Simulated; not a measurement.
# ZrO2 (100): surface energy and levels, part 2 of 2

Aim: for ZrO2, compute energy, relaxation and work function or band edges of the (100) face.

DFT PBEsol, scalar-relativistic, plane waves, PAW. The steps go on from the part before.

### 5 Relaxing the (100) slab

input.yaml

```yaml
crystal:
  lattice:
    - [5.2113658211, 0.0, 0.0]
    - [0.0, 5.2952885713, 0.0]
    - [0.0, 0.0, 29.4600834171]
  atoms:
    - { symbol: O, position: [0.6634451456, 0.831957331, 0.2545817639] }
    - { symbol: O, position: [0.8365548544, 0.331957331, 0.2545817639] }
    - { symbol: Zr, position: [0.9567329873, 0.9974181101, 0.2901356145] }
    - { symbol: Zr, position: [0.5432670127, 0.4974181101, 0.2901356145] }
    - { symbol: O, position: [0.2422664422, 0.7548056737, 0.3195536385] }
    - { symbol: O, position: [0.2577335578, 0.2548056737, 0.3195536385] }
    - { symbol: O, position: [0.7422664422, 0.2308339056, 0.3371999834] }
    - { symbol: O, position: [0.7577335578, 0.7308339056, 0.3371999834] }
    - { symbol: Zr, position: [0.4567329873, 0.9882214691, 0.3666180074] }
    - { symbol: Zr, position: [0.0432670127, 0.4882214691, 0.3666180074] }
    - { symbol: O, position: [0.1634451456, 0.1536822482, 0.402171858] }
    - { symbol: O, position: [0.3365548544, 0.6536822482, 0.402171858] }
    - { symbol: O, position: [0.6634451456, 0.9938371908, 0.4262049529] }
    - { symbol: O, position: [0.8365548544, 0.4938371908, 0.4262049529] }
    - { symbol: Zr, position: [0.9567329873, 0.1592979699, 0.4617588035] }
    - { symbol: Zr, position: [0.5432670127, 0.6592979699, 0.4617588035] }
    - { symbol: O, position: [0.2422664422, 0.9166855335, 0.4911768276] }
    - { symbol: O, position: [0.2577335578, 0.4166855335, 0.4911768276] }
    - { symbol: O, position: [0.7422664422, 0.3927137653, 0.5088231724] }
    - { symbol: O, position: [0.7577335578, 0.8927137653, 0.5088231724] }
    - { symbol: Zr, position: [0.4567329873, 0.1501013289, 0.5382411965] }
    - { symbol: Zr, position: [0.0432670127, 0.6501013289, 0.5382411965] }
    - { symbol: O, position: [0.1634451456, 0.315562108, 0.5737950471] }
    - { symbol: O, position: [0.3365548544, 0.815562108, 0.5737950471] }
    - { symbol: O, position: [0.6634451456, 0.1557170506, 0.597828142] }
    - { symbol: O, position: [0.8365548544, 0.6557170506, 0.597828142] }
    - { symbol: Zr, position: [0.9567329873, 0.3211778297, 0.6333819926] }
    - { symbol: Zr, position: [0.5432670127, 0.8211778297, 0.6333819926] }
    - { symbol: O, position: [0.2422664422, 0.0785653932, 0.6628000166] }
    - { symbol: O, position: [0.2577335578, 0.5785653932, 0.6628000166] }
    - { symbol: O, position: [0.7422664422, 0.5545936251, 0.6804463615] }
    - { symbol: O, position: [0.7577335578, 0.0545936251, 0.6804463615] }
    - { symbol: Zr, position: [0.4567329873, 0.3119811886, 0.7098643855] }
    - { symbol: Zr, position: [0.0432670127, 0.8119811886, 0.7098643855] }
    - { symbol: O, position: [0.1634451456, 0.4774419677, 0.7454182361] }
    - { symbol: O, position: [0.3365548544, 0.9774419677, 0.7454182361] }
basis:
  ecutwfc: 420
kpoints:
  mp_grid: { grid: [5, 5, 1] }
hamiltonian:
  xc: pbesol
scf:
  occupations: { method: gaussian, width: 0.05 }
output:
  forces: true
  eigenvalues: true
  write_density: true
  write_potential: true
  elf: true
  volumetric_format: npy
relax:
  adjacent_minimum: "off"
  f_tol: 0.02
  max_steps: 60
efield:
  axis: 3
  dipole_correction: true
```

Run with:

```console
$ dft run input.yaml --threads 4 --pin off --max-ram 10240MiB --backend cpu --events-out ev --progress --plain --runs-dir out
```

The log of the run:

```text
Warning: RAYON_NUM_THREADS=4 ignored (pool sized by the plan → 4); use --threads N
Engine: dft, aarch64-unknown-linux-gnu
Pseudopotentials: kind: paw
Pseudopotential: O, paw, valence charge 6, recommended cutoff 420 eV (normal), O.paw
Pseudopotential: Zr, paw, valence charge 12, recommended cutoff 420 eV (normal), Zr.paw
Functional definition: PBEsol
  exchange = pbesol_x
  correlation = pbesol_c
Crystal: 36 atoms, lattice volume = 812.971 Å³
Basis set: ecut = 420 eV, 15899 PW (Γ), exchange–correlation on 72×72×400 points (8 copies of the dense FFT grid, shifted against one another)
Bands: 180, of which v1, the nominal top of the filled ones, is band 144 counted from 1 (143 counted from 0)
Symmetry: 2 space group operations
k-points: 9 of 25 (time reversal used)
Non-local potential: O, projectors of the file, l = 0: 2, l = 1: 2, l = 2: 1
Non-local potential: Zr, projectors of the file, l = 0: 3, l = 1: 2, l = 2: 2, l = 3: 2
PAW form: soft (Blöchl's): semilocal exchange-correlation on the pseudo side does not see the compensation charge
PAW frozen core: O, regenerated for the run's functional, and the local potential with it (the file was generated under x = pbe(κ = 0.804, μ = 0.2195149727645171), c = pbe(β = 0.06672455060314922))
PAW frozen core: Zr, regenerated for the run's functional, and the local potential with it (the file was generated under x = pbe(κ = 0.804, μ = 0.2195149727645171), c = pbe(β = 0.06672455060314922))
PAW one-centre angular grid: O, 110 points (default); XC on 64 Gauss nodes
PAW one-centre angular grid: Zr, 590 points (default); XC on 64 Gauss nodes
Initial density: superposition of atomic densities (neutral atoms: chi_scale 0, normalization atom), corrected by the library's trained network
Initial wavefunctions: pseudopotential atomic-orbital guess
Functional: x = pbesol(κ = 0.804, μ = 0.12345679012345678), c = pbesol(β = 0.046)
SCF iter   1: F=—  HF=-63062.300150 eV  |F-HF|=—  |Δ(HF+E_count)|=         —  Δρ=1.31e-2  dr2=1.21e0  ethr=1.77e-3  p=0.000 e·Å  D=7.58e-12 V/Å  ΔV_dip=-0.00 eV  dr2_dipole=4.72e-9  V_vac-E_F(+/−)=5.29/5.29 eV  ⟨swp⟩=6.3  Hψ=6886  notcnv=0  defer=47
efield: sawtooth ramp at fractional position 0.9500 (placed from the atoms, in the widest stretch of the axis that holds none; the zero of the levels goes with the place), width 0.1000; the density the first Hamiltonian is built on has a dipole p = 0.000 e·Å; the dipole correction subtracts the counter field D = 7.58e-12 V/Å, which shifts the + side's vacuum level by -0.00 eV against the − side's; the planar-averaged density in the ramp window peaks in size at 2.3e-5 e/Å³
preconditioner: auto → Resta (q_TF=auto, 2.295 Å⁻¹)  ε∞=2.7  [insulator: Δε(μ)=2.711 eV  Ē_g=16.194 eV  σ=0.050 eV  W_gap=1.00  n_scr=156 (ndim 8)  ℏωp=21.2 eV  f_vac=0.458  D(μ)=0.00/eV (n_scr^D=0)  ε∞_Penn≈2.7  vacuum switching on, ρ_ref=1.9e-2 e/Å³]
SCF iter   2: F=—  HF=-63062.081428 eV  |F-HF|=—  |Δ(HF+E_count)|=   2.19e-1  Δρ=5.49e-3  dr2=1.96e-1  ethr=4.18e-4  p=-0.000 e·Å  D=-9.32e-6 V/Å  ΔV_dip=0.00 eV  dr2_dipole=5.82e-9  V_vac-E_F(+/−)=5.53/5.53 eV  ⟨swp⟩=2.0  Hψ=2780  notcnv=0  defer=268
SCF iter   3: F=—  HF=-63062.039145 eV  |F-HF|=—  |Δ(HF+E_count)|=   4.23e-2  Δρ=1.56e-3  dr2=1.25e-2  ethr=6.82e-5  p=-0.000 e·Å  D=-3.22e-6 V/Å  ΔV_dip=0.00 eV  dr2_dipole=2.93e-10  V_vac-E_F(+/−)=5.52/5.52 eV  ⟨swp⟩=2.1  Hψ=2272  notcnv=0  defer=268
SCF iter   4: F=—  HF=-63062.041341 eV  |F-HF|=—  |Δ(HF+E_count)|=   2.20e-3  Δρ=1.16e-3  dr2=1.30e-2  ethr=4.35e-6  p=-0.000 e·Å  D=-3.91e-7 V/Å  ΔV_dip=0.00 eV  dr2_dipole=2.61e-12  V_vac-E_F(+/−)=5.55/5.55 eV  ⟨swp⟩=3.0  Hψ=2816  notcnv=0  defer=268
SCF iter   5: F=—  HF=-63062.040126 eV  |F-HF|=—  |Δ(HF+E_count)|=   1.21e-3  Δρ=2.64e-4  dr2=3.27e-4  ethr=4.35e-6  p=0.000 e·Å  D=4.63e-7 V/Å  ΔV_dip=-0.00 eV  dr2_dipole=4.35e-11  V_vac-E_F(+/−)=5.57/5.57 eV  ⟨swp⟩=2.0  Hψ=2036  notcnv=0  defer=268
SCF iter   6: F=—  HF=-63062.039530 eV  |F-HF|=—  |Δ(HF+E_count)|=   5.96e-4  Δρ=1.10e-4  dr2=7.80e-5  ethr=1.14e-7  p=-0.000 e·Å  D=-4.98e-7 V/Å  ΔV_dip=0.00 eV  dr2_dipole=1.31e-12  V_vac-E_F(+/−)=5.57/5.57 eV  ⟨swp⟩=2.1  Hψ=2484  notcnv=0  defer=268
SCF iter   7: F=—  HF=-63062.039536 eV  |F-HF|=—  |Δ(HF+E_count)|=   5.88e-6  Δρ=5.36e-5  dr2=2.17e-5  ethr=2.71e-8  p=-0.000 e·Å  D=-6.76e-7 V/Å  ΔV_dip=0.00 eV  dr2_dipole=5.68e-11  V_vac-E_F(+/−)=5.57/5.57 eV  ⟨swp⟩=3.6  Hψ=3017  notcnv=0  defer=268
SCF iter   8: F=-63062.039532 eV  HF=-63062.039532 eV  |F-HF|=6.26e-7  |Δ(HF+E_count)|=   4.11e-6  Δρ=1.86e-5  dr2=1.97e-6  ethr=3.47e-9  p=0.000 e·Å  D=1.89e-7 V/Å  ΔV_dip=-0.00 eV  dr2_dipole=8.87e-12  V_vac-E_F(+/−)=5.57/5.57 eV  ⟨swp⟩=22.8  Hψ=18364  notcnv=0
SCF 1 converged in 8 iterations: F = -63062.039532 eV  dr2 = 1.97e-6
relax step   1: F+E_penalty+E_count = -63062.03953157 eV  Δ(F+E_penalty+E_count) = +0.000e0 eV  max|allowed force component| = 3.819e0 eV/Å  Δτ_max = 0.0000 Å  (8 SCF iters, dr2 threshold 1.00e-5 eV, accepted)
[... 13 lines left out ...]
relax step   2: F+E_penalty+E_count = -63063.35311807 eV  Δ(F+E_penalty+E_count) = -1.314e0 eV  max|allowed force component| = 8.756e-1 eV/Å  Δτ_max = 0.1940 Å  (7 SCF iters, dr2 threshold 1.00e-4 eV, accepted)
[... 21 lines left out ...]
relax step   4: F+E_penalty+E_count = -63063.70204661 eV  Δ(F+E_penalty+E_count) = -6.855e-2 eV  max|allowed force component| = 6.394e-1 eV/Å  Δτ_max = 0.2000 Å  (8 SCF iters, dr2 threshold 4.24e-6 eV, accepted)
[... 20 lines left out ...]
relax step   6: F+E_penalty+E_count = -63063.73809044 eV  Δ(F+E_penalty+E_count) = -1.267e-3 eV  max|allowed force component| = 2.619e-2 eV/Å  Δτ_max = 0.0073 Å  (7 SCF iters, accepted)
[... 10 lines left out ...]
relax step   7: F+E_penalty+E_count = -63063.73851678 eV  Δ(F+E_penalty+E_count) = -4.263e-4 eV  max|allowed force component| = 1.684e-2 eV/Å  Δτ_max = 0.0123 Å  (7 SCF iters, accepted)
WARN: The output density's exchange-correlation potential varies sharply where the density is thin. Do not read a vacuum level from v_tot or v_xc, or from such a field of the output density. On a cell that repeats whose density bears no net charge and no dipole along the vacuum's axis use v_es (v_loc + v_h of the components); under efield.dipole_correction with no amplitude use v_es + v_field, which holds any external_charges[].barrier, or the levels of the report's work_function block, which leave it out; under a non-zero efield.amplitude the vacuum is tilted and has no level; on a cell that repeats and bears such a dipole with no correction it is tilted too, and efield.dipole_correction with no amplitude gives each side of its ramp a level where efield: is served; in a cell that repeats whose density bears a net charge (total_charge, or a fill off its count) it is curved and has none; of a slab under crystal.periodic whose density bears no net charge use v_es, which has a level on each side, short of where the two are joined; of another it falls or rises all the way out and has none; of a slab beside external_charges read slab_vacuum_level instead, which it has where they leave it neutral. The grid or the basis barely resolves most such structure, and the values can differ between equally converged runs; as a rule a tighter scf.convergence.dr2_threshold does not remove it. Where the density itself ripples (under the LDA too) a higher basis.ecutwfc lessens it. The files hold the spikes' plane waves up to the density's cutoff. Files: v_tot_of_output_density and the like, and their columns of v_z.tsv (output.write_potential); v_xc_of_output_density and the like, and their columns of v_comp_z.tsv (output.write_potential_components). Measured: with its Gaussian average of σ = 0.25 Å subtracted twice, the exchange-correlation potential is over 0.1 eV at 978 of the grid points where the equally averaged density (valence and model cores) is under 1e-3 e/Å³, and 0.245 eV at the most among them, at an averaged density of 9.1e-4 e/Å³. The input density's (outcome.potential() and, of a run that writes arrays, v_tot and v_xc) is over 0.1 eV, so measured, at 426 points of its own thin density, 0.242 eV at the most. See output.write_potential in the manual, Limitations
SCF converged after 7 iterations
Free energy (F): -63063.738517 eV
Harris-Foulkes:  -63063.738517 eV  (|F-HF|=2.09e-8)
Internal energy: -63063.738517 eV  (E = F + TS)
E sigma→0 (E₀):  -63063.738517 eV
Fermi energy:    3.725824 eV
Dipole field:    D = 0.000000 V/Å  (p = 0.000002 e·Å, saw-weighted, corrected)
Work function:   Φ+ = 5.5750 eV   Φ− = 5.5750 eV
Levels:          The Fermi level and band energies are counted from a zero that moves with the ramp; work functions are not
--- Per-component energies (eV) ---
  E_band       = -3552.616747
  E_kinetic    = 8233.671471
  E_local      = -336532.404754  (includes V_loc(G=0)·N_el)
  E_nonlocal   = 2088.296602
  E_hartree    = 164515.921568
  E_xc         = -3697.868397
  E_vxc        = -4558.786375  (∫ρ·V_xc dr)
  E_paw        = -38442.900118  (= ΣΔE_a)
  E_vpaw       = -1815.299639  (= ΣTr[D̂ρ^β])
  E_aug_tail   = 0.059385  (compensation charges beyond the density's cutoff)
  E_efield     = 0.000000  (sawtooth field / dipole correction)
  E_vefield    = -0.000000  (∫n·V_field dr)
  E_ewald      = 140768.650171
  E_core_change = 2.835555  (= ΣΔE_core)
  E_smearing   = -0.000000  (= −TS)
  E_closure    = -0.000000  (closes the sum)
  Σ components = -63063.738517   (vs F -63063.738517, Δ=0.00e0)
--- Forces (eV/Å), atoms counted from 1 ---
  atom   1  O     -0.00846399    -0.01167656     0.00300622
  atom   2  O      0.00846399    -0.01167656     0.00300622
  atom   3  Zr     0.00136692     0.01170780    -0.00120460
  atom   4  Zr    -0.00136692     0.01170780    -0.00120460
  atom   5  O      0.00410287     0.01297678     0.00984011
  atom   6  O     -0.00410287     0.01297678     0.00984011
  atom   7  O     -0.01683685    -0.00720077     0.00045373
  atom   8  O      0.01683685    -0.00720077     0.00045373
  atom   9  Zr    -0.00702210    -0.01050487    -0.00109775
  atom  10  Zr     0.00702210    -0.01050487    -0.00109775
  atom  11  O     -0.00014690     0.00117081    -0.00246729
  atom  12  O      0.00014690     0.00117081    -0.00246729
  atom  13  O      0.00307392     0.00198001    -0.01362759
  atom  14  O     -0.00307392     0.00198001    -0.01362759
  atom  15  Zr     0.00160992     0.00072167     0.00183045
  atom  16  Zr    -0.00160992     0.00072167     0.00183045
  atom  17  O      0.00371496    -0.00282485    -0.00728588
  atom  18  O     -0.00371496    -0.00282485    -0.00728588
  atom  19  O      0.00371488     0.00282471     0.00728667
  atom  20  O     -0.00371488     0.00282471     0.00728667
  atom  21  Zr     0.00160994    -0.00072141    -0.00183219
  atom  22  Zr    -0.00160994    -0.00072141    -0.00183219
  atom  23  O      0.00307312    -0.00197970     0.01362847
  atom  24  O     -0.00307312    -0.00197970     0.01362847
  atom  25  O     -0.00014608    -0.00117015     0.00246746
  atom  26  O      0.00014608    -0.00117015     0.00246746
  atom  27  Zr    -0.00702327     0.01050551     0.00109887
  atom  28  Zr     0.00702327     0.01050551     0.00109887
  atom  29  O     -0.01683668     0.00720087    -0.00045341
  atom  30  O      0.01683668     0.00720087    -0.00045341
  atom  31  O      0.00410329    -0.01297680    -0.00984015
  atom  32  O     -0.00410329    -0.01297680    -0.00984015
  atom  33  Zr     0.00136717    -0.01170763     0.00120506
  atom  34  Zr    -0.00136717    -0.01170763     0.00120506
  atom  35  O     -0.00846360     0.01167591    -0.00300656
  atom  36  O      0.00846360     0.01167591    -0.00300656
  max |Σ_I F_I| component: 3.24e-6 eV/Å
--- Band table (eV; the first three rows and the last of 9) ---
[... 4 lines left out ...]
--- Relaxed structure (7 steps of the walk, 7 accepted, 0 SCFs on fresh bases) ---
  F+E_penalty+E_count = -63063.73851678 eV   max|allowed force component| = 1.684e-2 eV/Å
  atoms:
    - { symbol: O, position: [0.6898629678847177, 0.7949476143826913, 0.25646745370173724] }
    - { symbol: O, position: [0.8101370321152824, 0.2949476143826913, 0.25646745370173724] }
    - { symbol: Zr, position: [0.9285471246415049, 0.9979166609527156, 0.29207967170741317] }
    - { symbol: Zr, position: [0.5714528753584949, 0.4979166609527156, 0.29207967170741317] }
    - { symbol: O, position: [0.2389777317657429, 0.7545286299912242, 0.3175453762323356] }
    - { symbol: O, position: [0.26102226823425706, 0.2545286299912243, 0.3175453762323356] }
    - { symbol: O, position: [0.7439821483827916, 0.22756315603964922, 0.34075743783364304] }
    - { symbol: O, position: [0.7560178516172084, 0.7275631560396492, 0.34075743783364304] }
    - { symbol: Zr, position: [0.44847720942208724, 0.9874295378163453, 0.3665512838495271] }
    - { symbol: Zr, position: [0.051522790577912723, 0.48742953781634557, 0.3665512838495271] }
    - { symbol: O, position: [0.16292459319420877, 0.15402969389438534, 0.40202948890437973] }
    - { symbol: O, position: [0.33707540680579123, 0.6540296938943854, 0.40202948890437973] }
    - { symbol: O, position: [0.6600004888028191, 0.9951826153084081, 0.42660964519437544] }
    - { symbol: O, position: [0.839999511197181, 0.49518261530840846, 0.42660964519437544] }
    - { symbol: Zr, position: [0.9534328952944995, 0.15956301017529673, 0.46189889926754496] }
    - { symbol: Zr, position: [0.5465671047055006, 0.6595630101752967, 0.46189889926754496] }
    - { symbol: O, position: [0.2416423598562641, 0.9172249304612953, 0.4909608867916845] }
    - { symbol: O, position: [0.2583576401437359, 0.41722493046129505, 0.4909608867916845] }
    - { symbol: O, position: [0.7416423480504865, 0.39217446181739546, 0.5090391162541478] }
    - { symbol: O, position: [0.7583576519495134, 0.8921744618173956, 0.5090391162541478] }
    - { symbol: Zr, position: [0.45343290242255446, 0.14983632831501464, 0.5381011040960214] }
    - { symbol: Zr, position: [0.046567097577445614, 0.6498363283150148, 0.5381011040960214] }
    - { symbol: O, position: [0.16000052477458554, 0.31421671296284825, 0.573390354480832] }
    - { symbol: O, position: [0.33999947522541446, 0.8142167129628481, 0.573390354480832] }
    - { symbol: O, position: [0.6629246492848481, 0.1553695126472242, 0.5979705044852623] }
    - { symbol: O, position: [0.8370753507151522, 0.6553695126472242, 0.5979705044852623] }
    - { symbol: Zr, position: [0.9484772182713606, 0.3219697423356068, 0.6334487155813701] }
    - { symbol: Zr, position: [0.5515227817286394, 0.8219697423356068, 0.6334487155813701] }
    - { symbol: O, position: [0.24398216708319864, 0.0818361687221192, 0.6592425623491253] }
    - { symbol: O, position: [0.25601783291680136, 0.5818361687221191, 0.6592425623491253] }
    - { symbol: O, position: [0.738977702018223, 0.5548706974400026, 0.6824546201612669] }
    - { symbol: O, position: [0.761022297981777, 0.054870697440002544, 0.6824546201612669] }
    - { symbol: Zr, position: [0.428547122725339, 0.31148261554890877, 0.7079203320220755] }
    - { symbol: Zr, position: [0.07145287727466101, 0.8114826155489091, 0.7079203320220755] }
    - { symbol: O, position: [0.18986287784329461, 0.5144516001888685, 0.7435325470872585] }
    - { symbol: O, position: [0.31013712215670536, 1.0144516001888686, 0.7435325470872585] }
```

It took 13 min on 4 threads of Arm Neoverse N1, shared host; peak memory 3.2 GiB.

Step by step:

```csv
step,E - E(step 1) (eV/cell),largest force component (eV/Å)
1,0.0000,3.8190
2,-1.3136,0.8756
3,-1.5940,0.2605
4,-1.6625,0.6394
5,-1.6973,0.0561
6,-1.6986,0.0262
7,-1.6990,0.0168
```

Step 1 is the start.

Read from this run: gap on the mesh 3.41 eV; ionisation potential 7.28 eV; electron affinity 3.87 eV.

Plane-averaged electrostatic potential energy of an electron across the slab, counted from the valence-band top:

(z (Å), V (eV)): (1.77, 7.28), (2.36, 7.28), (2.95, 7.28), (3.24, 7.28), (3.83, 7.28), (4.42, 7.28), (5.01, 7.28), (5.60, 7.26), (5.89, 7.23), (6.48, 6.91), (7.07, 3.73), (7.66, -2.11), (8.25, -6.60), (8.54, -8.92), (9.13, -8.18), (9.72, -5.60), (10.31, -8.58), (10.90, -8.96), (11.19, -6.36), (11.78, -1.99), (12.37, -1.56), (12.96, -4.30), (13.55, -9.05), (13.85, -8.81), (14.44, -6.20), (15.02, -6.20), (15.61, -8.81), (15.91, -9.05), (16.50, -4.30), (17.09, -1.56), (17.68, -1.99), (18.27, -6.36), (18.56, -8.96), (19.15, -8.58), (19.74, -5.60), (20.33, -8.18), (20.92, -8.92), (21.21, -6.60), (21.80, -2.11), (22.39, 3.73), (22.98, 6.91), (23.57, 7.23), (23.86, 7.26), (24.45, 7.28), (25.04, 7.28), (25.63, 7.28), (26.22, 7.28), (26.51, 7.28), (27.10, 7.28), (27.69, 7.28)

Density in a lattice plane of the grid's cell (edges 5.21 and 29.46 Å, at 0.014 of the third edge), which holds Zr and O.

Ten even steps from '0' (0.00 e/Å³) to '9' (6.49 e/Å³):
```
000000
000000
000000
000000
019000
000012
022000
000010
000100
021011
100020
010010
002400
600004
000000
000000
000000
000000
000000
000000
```
Columns run along the first of these edges and rows up along the second, over one cell in 6 and 20 even steps from the bottom left corner. Atoms in the plane (fractional): Zr at (0.93, 0.29), Zr at (0.45, 0.37), O at (0.66, 0.43), O at (0.31, 0.74).

ELF in the same plane.

Values, 12 rows by 6 columns:
```
0.00 0.00 0.00 0.00 0.00 0.00
0.00 0.00 0.01 0.00 0.00 0.00
0.08 0.79 0.56 0.67 0.02 0.01
0.08 0.81 0.81 0.08 0.78 0.79
0.02 0.07 0.35 0.14 0.69 0.26
0.06 0.79 0.76 0.07 0.70 0.72
0.20 0.71 0.15 0.60 0.63 0.59
0.05 0.09 0.12 0.30 0.18 0.12
0.07 0.01 0.00 0.10 0.24 0.08
0.00 0.00 0.00 0.00 0.00 0.00
0.00 0.00 0.00 0.00 0.00 0.00
0.00 0.00 0.00 0.00 0.00 0.00
```
Columns run along the first of these edges and rows up along the second, over one cell in 6 and 12 even steps from the bottom left corner. Atoms in the plane (fractional): Zr at (0.93, 0.29), Zr at (0.45, 0.37), O at (0.66, 0.43), O at (0.31, 0.74).

Both are smooth fields of the valence electrons: close to the nuclei they are not physical.

Outside the cores ELF peaks at 0.86 beside O, off the lines to its neighbours, 0.6 Å from O; 0.85 in the shell around O, 0.6 Å from O.

### 6 Surface energy and levels of (100)

γ = (E_slab − N E_bulk) / (2A); here N = 36 and A = 27.60 Å².

|  | as cut | relaxed |
| --- | --- | --- |
| surface energy, mean of both faces | 2.10 J/m² | 1.60 J/m² |
| gap of the slab on the mesh | 2.64 eV | 3.41 eV |
| bulk valence top under the vacuum level | 7.97 eV | 7.51 eV |
| bulk conduction bottom under the vacuum level | 4.38 eV | 3.92 eV |
| dipole along +c (e·Å/cell) | 0.000 | 0.000 |

The bulk's band edges are placed through the mean potential in the slab's middle.

Spacings of the planes, from the bottom up:

| plane | atoms | spacing to the next, as cut (Å) | relaxed (Å) | change (%) | rumpling (Å) |
| --- | --- | --- | --- | --- | --- |
| 1 | O2 | 1.047 | 1.049 | +0.2 | 0.000 |
| 2 | Zr2 | 0.867 | 0.750 | -13.4 | 0.000 |
| 3 | O2 | 0.520 | 0.684 | +31.5 | 0.000 |
| 4 | O2 | 0.867 | 0.760 | -12.3 | 0.000 |
| 5 | Zr2 | 1.047 | 1.045 | -0.2 | 0.000 |
| 6 | O2 | 0.708 | 0.724 | +2.3 | 0.000 |
| 7 | O2 | 1.047 | 1.040 | -0.7 | 0.000 |
| 8 | Zr2 | 0.867 | 0.856 | -1.2 | 0.000 |
| 9 | O2 | 0.520 | 0.533 | +2.4 | 0.000 |
| 10 | O2 | 0.867 | 0.856 | -1.2 | 0.000 |
| 11 | Zr2 | 1.047 | 1.040 | -0.7 | 0.000 |
| 12 | O2 | 0.708 | 0.724 | +2.3 | 0.000 |
| 13 | O2 | 1.047 | 1.045 | -0.2 | 0.000 |
| 14 | Zr2 | 0.867 | 0.760 | -12.3 | 0.000 |
| 15 | O2 | 0.520 | 0.684 | +31.5 | 0.000 |
| 16 | O2 | 0.867 | 0.750 | -13.4 | 0.000 |
| 17 | Zr2 | 1.047 | 1.049 | +0.2 | 0.000 |
| 18 | O2 |  |  |  | 0.000 |

### 7 Outcome

What follows sums up all 2 parts.

| quantity | value |
| --- | --- |
| surface energy, (100), cut with O on top | 1.60 J/m² |
| bulk valence top under the vacuum level, (100), cut with O on top | 7.51 eV |

On (100) the top spacing stays within 0.3 %, and relaxation gains 0.493 J/m² a face. Another spacing, gap 3 from the bottom, changes more, by +31.5 %.
